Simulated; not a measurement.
# SnSeS (P3m1): further runs

The runs below take SnSeS through single point, equation of state, with r2SCAN.

All numbers are computed with an electronic-structure code; they aren't measurements. Logs are shortened: lines on timing, memory, paths and dates and some standing lists are left out, and cuts for length are marked.

### 1 The crystal as given

Symmetry: P3m1, No. 156, trigonal system. Conventional cell: a = 3.760 Å, b = 3.760 Å, c = 6.364 Å, α = 90.00°, β = 90.00°, γ = 120.00°. Sn (site symmetry 3m) is surrounded by 3 S at 2.61 Å and 3 Se at 2.69 Å. Around Se (site symmetry 3m) lie 3 Sn at 2.69 Å. S (site symmetry 3m) has 3 Sn at 2.61 Å as nearest neighbours.

The cell comes from a database or a generator and needn't be the stable form of this composition.

### 2 Single point, r2SCAN, 24.42 Å³/atom (volume scaled by 0.94)

input.yaml reads:

```yaml
crystal:
  lattice:
    - [3.6834423407, 0.0, 0.0]
    - [-1.8417211703, 3.1899546404, 0.0]
    - [0.0, 0.0, 6.2341104953]
  atoms:
    - { symbol: Sn, position: [0.3333333333, 0.6666666667, 0.00764606] }
    - { symbol: Se, position: [0.0, 0.0, 0.7577104] }
    - { symbol: S, position: [0.6666666667, 0.3333333333, 0.23464454] }
hamiltonian:
  xc: r2scan
  pseudopotentials: { kind: paw }
kpoints:
  mp_grid: { grid: [8, 8, 4] }
scf:
  occupations: { method: fermi_dirac, width: 0.05 }
output:
  forces: true
  stress: true
  eigenvalues: true
```

Potentials or basis: built-in PAW.

On the command line:

```console
dft run input.yaml --threads 2 --pin off --max-ram 5632MiB --backend cpu --events-out ev --progress --plain --runs-dir out
```

What it wrote:

```text
Warning: RAYON_NUM_THREADS=2 ignored (pool sized by the plan → 2); use --threads N
Engine: dft, x86_64-unknown-linux-gnu
Pseudopotentials: kind: paw
Pseudopotential: Sn, paw, valence charge 14, recommended cutoff 500 eV (meta_gga), Sn.paw
Pseudopotential: Se, paw, valence charge 16, recommended cutoff 500 eV (meta_gga), Se.paw
Pseudopotential: S, paw, valence charge 6, recommended cutoff 500 eV (meta_gga), S.paw
Functional definition: r2SCAN
  parameter k0 = 0.174
  parameter k1 = 0.065
  parameter a1 = 4.9479
  exchange = r2scan_x(k0 = k0, k1 = k1, a1 = a1)
  correlation = r2scan_c
Crystal: 3 atoms, lattice volume = 73.251 Å³
Basis set: ecut = 500 eV, 1859 PW (Γ), exchange–correlation on 108×108×192 points (64 copies of the dense FFT grid, shifted against one another)
Bands: 22, of which v1, the nominal top of the filled ones, is band 18 counted from 1 (17 counted from 0)
Symmetry: 6 space group operations
Space group: P3m1 (ITA 156), of the structure as read, at distance tolerance 4.2e-5 Å
k-points: 35 of 256 (time reversal used)
Non-local potential: Sn, projectors of the file, l = 0: 2, l = 1: 2, l = 2: 2, l = 3: 2
Non-local potential: Se, projectors of the file, l = 0: 2, l = 1: 2, l = 2: 3, l = 3: 1
Non-local potential: S, projectors of the file, l = 0: 2, l = 1: 2, l = 2: 2
PAW form: soft (Blöchl's): semilocal exchange-correlation on the pseudo side does not see the compensation charge
PAW frozen core: Sn, regenerated for the run's functional (the file was generated under x = pbe(κ = 0.804, μ = 0.2195149727645171), c = pbe(β = 0.06672455060314922))
PAW frozen core: Se, regenerated for the run's functional (the file was generated under x = pbe(κ = 0.804, μ = 0.2195149727645171), c = pbe(β = 0.06672455060314922))
PAW frozen core: S, regenerated for the run's functional (the file was generated under x = pbe(κ = 0.804, μ = 0.2195149727645171), c = pbe(β = 0.06672455060314922))
PAW one-centre angular grid: Sn, 590 points (default); XC on 249 of its mesh's 2787 points in the sphere
PAW one-centre angular grid: Se, 590 points (default); XC on 160 Gauss nodes
PAW one-centre angular grid: S, 302 points (default); XC on 160 Gauss nodes
Initial density: superposition of atomic densities (neutral atoms: chi_scale 0, normalization atom), corrected by the library's trained network
Initial wavefunctions: pseudopotential atomic-orbital guess
Functional: x = r2scan, c = r2scan; τ floored in thin density (d = 2e-4 eV/Å³)
SCF iter   1: F=—  HF=-12423.824122 eV  |F-HF|=—  |Δ(HF+E_count)|=         —  Δρ=6.65e-3  dr2=4.54e-2  dr2_τ=1.40e-2  ethr=1.77e-3  ⟨swp⟩=6.2  Hψ=3848  notcnv=0
preconditioner: auto → Resta (q_TF=auto, 2.424 Å⁻¹)  ε∞=2.7  [insulator: Δε(μ)=1.486 eV  Ē_g=16.871 eV  σ=0.050 eV  W_gap=1.00  n_scr=22 (ndim 8)  ℏωp=22.1 eV  f_vac=0.082  D(μ)=0.00/eV (n_scr^D=0)  ε∞_Penn≈2.7]
SCF iter   2: F=—  HF=-12423.849970 eV  |F-HF|=—  |Δ(HF+E_count)|=   2.58e-2  Δρ=3.29e-3  dr2=5.65e-3  dr2_τ=2.77e-4  ethr=1.26e-4  ⟨swp⟩=2.5  Hψ=1612  notcnv=0
SCF iter   3: F=—  HF=-12423.849939 eV  |F-HF|=—  |Δ(HF+E_count)|=   3.06e-5  Δρ=1.31e-3  dr2=7.89e-4  dr2_τ=2.33e-5  ethr=1.57e-5  ⟨swp⟩=2.5  Hψ=1412  notcnv=0
SCF iter   4: F=—  HF=-12423.849984 eV  |F-HF|=—  |Δ(HF+E_count)|=   4.48e-5  Δρ=2.30e-4  dr2=2.65e-5  dr2_τ=1.36e-6  ethr=2.19e-6  ⟨swp⟩=2.5  Hψ=1202  notcnv=0
SCF iter   5: F=—  HF=-12423.849990 eV  |F-HF|=—  |Δ(HF+E_count)|=   5.72e-6  Δρ=6.61e-5  dr2=1.99e-6  dr2_τ=5.73e-8  ethr=7.36e-8  ⟨swp⟩=2.0  Hψ=1382  notcnv=0
SCF iter   6: F=-12423.849991 eV  HF=-12423.849991 eV  |F-HF|=4.33e-9  |Δ(HF+E_count)|=   1.54e-6  Δρ=7.78e-6  dr2=5.00e-8  dr2_τ=2.57e-9  ethr=2.78e-10  ⟨swp⟩=3.9  Hψ=3462  notcnv=0
SCF 1 converged in 6 iterations: F = -12423.849991 eV  dr2 = 5.00e-8
SCF converged after 6 iterations
Free energy (F): -12423.849991 eV
Harris-Foulkes:  -12423.849991 eV  (|F-HF|=4.33e-9)
Internal energy: -12423.849991 eV  (E = F + TS)
E sigma→0 (E₀):  -12423.849991 eV
Entropy (-TS):   -0.000000 eV (-0.000 meV/atom)
Fermi energy:    7.716680 eV
--- Per-component energies (eV) ---
  E_band       = -525.518770
  E_kinetic    = 415.028815
  E_local      = -4314.167865  (includes V_loc(G=0)·N_el)
  E_nonlocal   = -597.985666
  E_hartree    = 2215.573290
  E_xc         = -563.748171
  E_vxc        = -303.544020  (∫ρ·V_xc dr)
  E_paw        = -6700.335768  (= ΣΔE_a)
  E_vpaw       = -171.948226  (= ΣTr[D̂ρ^β])
  E_aug_tail   = -0.000210  (compensation charges beyond the density's cutoff)
  E_vtau       = 15.957781  (kinetic-family band-sum trace: ∫τ·v_τ [+ j·A + Jᵃ·Aᵃ] dr)
  E_ewald      = -2877.075198
  E_core_change = -1.139217  (= ΣΔE_core)
  E_smearing   = -0.000000  (= −TS)
  E_closure    = 0.000000  (closes the sum)
  Σ components = -12423.849991   (vs F -12423.849991, Δ=0.00e0)
--- Forces (eV/Å), atoms counted from 1 ---
  atom   1  Sn     0.00000000    -0.00000000     0.04861917
  atom   2  Se    -0.00000000    -0.00000000    -0.65594813
  atom   3  S      0.00000000     0.00000000     0.60733889
  max |Σ_I F_I| component: 9.93e-6 eV/Å
--- Stress (GPa, compression-positive) ---
        5.126946      -0.000000      -0.000000
       -0.000000       5.126946      -0.000000
       -0.000000      -0.000000       4.628891
  P = ⅓ Tr σ = 4.9609 GPa (49.609 kbar)
--- Band table (eV; the first three rows and the last of 35) ---
  k-point 0: bands = ["-40.3151", "-40.3151", "-40.2927", "-40.2927", "-40.2816", "-14.9085", "-14.9085", "-14.8504", "-14.8290", "-14.8290", "-7.6936", "-5.7102", "1.1174", "5.9386", "5.9386", "6.6431", "6.9351", "6.9351", "9.1274", "10.9168", "12.4595", "12.4595"]
  k-point 1: bands = ["-40.3151", "-40.3151", "-40.2927", "-40.2927", "-40.2816", "-14.9085", "-14.9085", "-14.8503", "-14.8290", "-14.8290", "-7.6429", "-5.8249", "1.4878", "5.7796", "5.9301", "5.9301", "6.9605", "6.9605", "9.7000", "10.9643", "12.3686", "12.3686"]
  k-point 2: bands = ["-40.3151", "-40.3151", "-40.2927", "-40.2927", "-40.2816", "-14.9085", "-14.9085", "-14.8503", "-14.8290", "-14.8290", "-7.5867", "-5.9424", "1.9611", "4.9805", "5.9219", "5.9219", "6.9857", "6.9857", "10.0905", "11.0206", "12.2815", "12.2815"]
  k-point 34: bands = ["-40.3147", "-40.3143", "-40.2929", "-40.2928", "-40.2810", "-14.9601", "-14.9177", "-14.8402", "-14.8170", "-14.7997", "-5.3469", "-5.0611", "-0.5285", "2.4110", "2.8032", "3.5604", "6.2359", "6.4798", "9.9100", "12.6906", "12.6984", "14.2145"]
```

Wall time 13 s (2 threads of Intel Xeon at 2.50GHz (Skylake/Cascade Lake), shared host); peak memory 0.52 GiB.

Results:

```
Free energy            : -12423.8500 eV
Pressure               : 5.0 GPa
Largest force          : 0.656 eV/Å
Band gap on the k mesh : 1.43 eV, indirect (least direct gap 1.90 eV)
```

Caveat: spin-orbit coupling is left out, which moves the levels of the heavy elements; the PAW data sets come from PBE, with cores solved anew for the run's functional, which leaves a small shift of forces and pressure.

### 3 Single point, r2SCAN, 24.94 Å³/atom (volume scaled by 0.96)

input.yaml, as its differences from that of step 2:

```diff
@@ -2,5 +2,5 @@
   lattice:
-    - [3.6834423407, 0.0, 0.0]
-    - [-1.8417211703, 3.1899546404, 0.0]
-    - [0.0, 0.0, 6.2341104953]
+    - [3.7093829301, 0.0, 0.0]
+    - [-1.8546914651, 3.2124198498, 0.0]
+    - [0.0, 0.0, 6.2780141284]
   atoms:
@@ -20 +20,5 @@
   eigenvalues: true
+  write_density: true
+  write_potential: true
+  elf: true
+  volumetric_format: npy
```

Potentials or basis: built-in PAW.

On the command line:

```console
dft run input.yaml --threads 2 --pin off --max-ram 5632MiB --backend cpu --events-out ev --progress --plain --runs-dir out
```

Run time: 16 s. Hardware: 2 threads of Intel Xeon at 2.50GHz (Skylake/Cascade Lake), shared host; peak memory 0.55 GiB.

It converged, with:

```yaml
Free_energy: -12423.8890 eV
Pressure: 3.1 GPa
Largest_force: 0.412 eV/Å
Band_gap_on_the_k_mesh: 1.38 eV, indirect (least direct gap 1.85 eV)
```

Caveat: spin-orbit coupling is left out, which moves the levels of the heavy elements; the PAW data sets come from PBE, with cores solved anew for the run's functional, which leaves a small shift of forces and pressure.

### 4 Single point, r2SCAN, 25.46 Å³/atom (volume scaled by 0.98)

input.yaml, as its differences from that of step 3:

```diff
@@ -2,5 +2,5 @@
   lattice:
-    - [3.7093829301, 0.0, 0.0]
-    - [-1.8546914651, 3.2124198498, 0.0]
-    - [0.0, 0.0, 6.2780141284]
+    - [3.7349656898, 0.0, 0.0]
+    - [-1.8674828449, 3.2345751696, 0.0]
+    - [0.0, 0.0, 6.3213121458]
   atoms:
@@ -20,5 +20 @@
   eigenvalues: true
-  write_density: true
-  write_potential: true
-  elf: true
-  volumetric_format: npy
```

On the command line:

```console
dft run input.yaml --threads 2 --pin off --max-ram 5632MiB --backend cpu --events-out ev --progress --plain --runs-dir out
```

Wall time 12 s (2 threads of Intel Xeon at 2.50GHz (Skylake/Cascade Lake), shared host); peak memory 0.56 GiB.

The run converged. Its results:

```
Free energy            : -12423.9108 eV
Pressure               : 1.4 GPa
Largest force          : 0.188 eV/Å
Band gap on the k mesh : 1.34 eV, indirect (least direct gap 1.80 eV)
```

Caveat: spin-orbit coupling is left out, which moves the levels of the heavy elements; the PAW data sets come from PBE, with cores solved anew for the run's functional, which leaves a small shift of forces and pressure.

### 5 Single point, r2SCAN, 25.98 Å³/atom

input.yaml, as its differences from that of step 4:

```diff
@@ -2,5 +2,5 @@
   lattice:
-    - [3.7349656898, 0.0, 0.0]
-    - [-1.8674828449, 3.2345751696, 0.0]
-    - [0.0, 0.0, 6.3213121458]
+    - [3.76020271, 0.0, 0.0]
+    - [-1.880101355, 3.2564310702, 0.0]
+    - [0.0, 0.0, 6.36402501]
   atoms:
@@ -20 +20,5 @@
   eigenvalues: true
+  write_density: true
+  write_potential: true
+  elf: true
+  volumetric_format: npy
```

On the command line:

```console
dft run input.yaml --threads 2 --pin off --max-ram 5632MiB --backend cpu --events-out ev --progress --plain --runs-dir out
```

Wall time 14 s (2 threads of Intel Xeon at 2.50GHz (Skylake/Cascade Lake), shared host); peak memory 0.56 GiB.

It converged, with:

```
Free energy            : -12423.9173 eV
Pressure               : -0.1 GPa
Largest force          : 0.017 eV/Å
Band gap on the k mesh : 1.29 eV, indirect (least direct gap 1.75 eV)
```

Caveat: spin-orbit coupling is left out, which moves the levels of the heavy elements; the PAW data sets come from PBE, with cores solved anew for the run's functional, which leaves a small shift of forces and pressure.

### 6 Single point, r2SCAN, 26.50 Å³/atom (volume scaled by 1.02)

input.yaml, as its differences from that of step 5:

```diff
@@ -2,5 +2,5 @@
   lattice:
-    - [3.76020271, 0.0, 0.0]
-    - [-1.880101355, 3.2564310702, 0.0]
-    - [0.0, 0.0, 6.36402501]
+    - [3.7851054404, 0.0, 0.0]
+    - [-1.8925527202, 3.2779974674, 0.0]
+    - [0.0, 0.0, 6.4061720993]
   atoms:
@@ -20,5 +20 @@
   eigenvalues: true
-  write_density: true
-  write_potential: true
-  elf: true
-  volumetric_format: npy
```

Potentials or basis: built-in PAW.

On the command line:

```console
dft run input.yaml --threads 2 --pin off --max-ram 5632MiB --backend cpu --events-out ev --progress --plain --runs-dir out
```

Wall time 12 s (2 threads of Intel Xeon at 2.50GHz (Skylake/Cascade Lake), shared host); peak memory 0.56 GiB.

It converged, with:

```
Free energy            : -12423.9102 eV
Pressure               : -1.4 GPa
Largest force          : 0.206 eV/Å
Band gap on the k mesh : 1.25 eV, indirect (least direct gap 1.70 eV)
```

Caveat: spin-orbit coupling is left out, which moves the levels of the heavy elements; the PAW data sets come from PBE, with cores solved anew for the run's functional, which leaves a small shift of forces and pressure.

### 7 Single point, r2SCAN, 27.01 Å³/atom (volume scaled by 1.04)

input.yaml, as its differences from that of step 6:

```diff
@@ -2,5 +2,5 @@
   lattice:
-    - [3.7851054404, 0.0, 0.0]
-    - [-1.8925527202, 3.2779974674, 0.0]
-    - [0.0, 0.0, 6.4061720993]
+    - [3.8096847359, 0.0, 0.0]
+    - [-1.904842368, 3.2992837617, 0.0]
+    - [0.0, 0.0, 6.447771785]
   atoms:
```

On the command line:

```console
dft run input.yaml --threads 2 --pin off --max-ram 5632MiB --backend cpu --events-out ev --progress --plain --runs-dir out
```

Run time: 13 s. Hardware: 2 threads of Intel Xeon at 2.50GHz (Skylake/Cascade Lake), shared host; peak memory 0.55 GiB.

It converged, with:

| Quantity | Value |
| --- | --- |
| Free energy | -12423.8908 eV |
| Pressure | -2.6 GPa |
| Largest force | 0.379 eV/Å |
| Band gap on the k mesh | 1.21 eV, indirect (least direct gap 1.62 eV) |

Caveat: spin-orbit coupling is left out, which moves the levels of the heavy elements; the PAW data sets come from PBE, with cores solved anew for the run's functional, which leaves a small shift of forces and pressure.

### 8 Single point, r2SCAN, 27.53 Å³/atom (volume scaled by 1.06)

input.yaml, as its differences from that of step 7:

```diff
@@ -2,5 +2,5 @@
   lattice:
-    - [3.8096847359, 0.0, 0.0]
-    - [-1.904842368, 3.2992837617, 0.0]
-    - [0.0, 0.0, 6.447771785]
+    - [3.833950898, 0.0, 0.0]
+    - [-1.916975449, 3.3202988745, 0.0]
+    - [0.0, 0.0, 6.4888415024]
   atoms:
```

On the command line:

```console
dft run input.yaml --threads 2 --pin off --max-ram 5632MiB --backend cpu --events-out ev --progress --plain --runs-dir out
```

Run time: 13 s. Hardware: 2 threads of Intel Xeon at 2.50GHz (Skylake/Cascade Lake), shared host; peak memory 0.55 GiB.

Results (log left out):

- Free energy: -12423.8607 eV
- Pressure: -3.6 GPa
- Largest force: 0.538 eV/Å
- Band gap on the k mesh: 1.17 eV, indirect (least direct gap 1.52 eV)

Caveat: spin-orbit coupling is left out, which moves the levels of the heavy elements; the PAW data sets come from PBE, with cores solved anew for the run's functional, which leaves a small shift of forces and pressure.

### 9 Equation of state, r2SCAN

Potentials or basis: built-in PAW.

This step only gathers the single runs of the series.

Results:

```yaml
Equilibrium_volume: 25.95 Å³/atom
Bulk_modulus_at_fixed_shape_and_positions: 70 GPa
Pressure_derivative_of_the_bulk_modulus: 4.7
```

Energy against volume, from the lowest point:
| volume (Å³/atom) | energy (meV/atom) |
| --- | --- |
| 24.417 | 22.44 |
| 24.936 | 9.44 |
| 25.456 | 2.17 |
| 25.975 | 0.00 |
| 26.495 | 2.38 |
| 27.015 | 8.82 |
| 27.534 | 18.88 |

Caveat: the cell was scaled at fixed shape and fractional positions, which overstates the stiffness of a crystal with free parameters, most of all of layers and chains; the PAW data sets were made with another functional, which shifts forces and pressure a little.
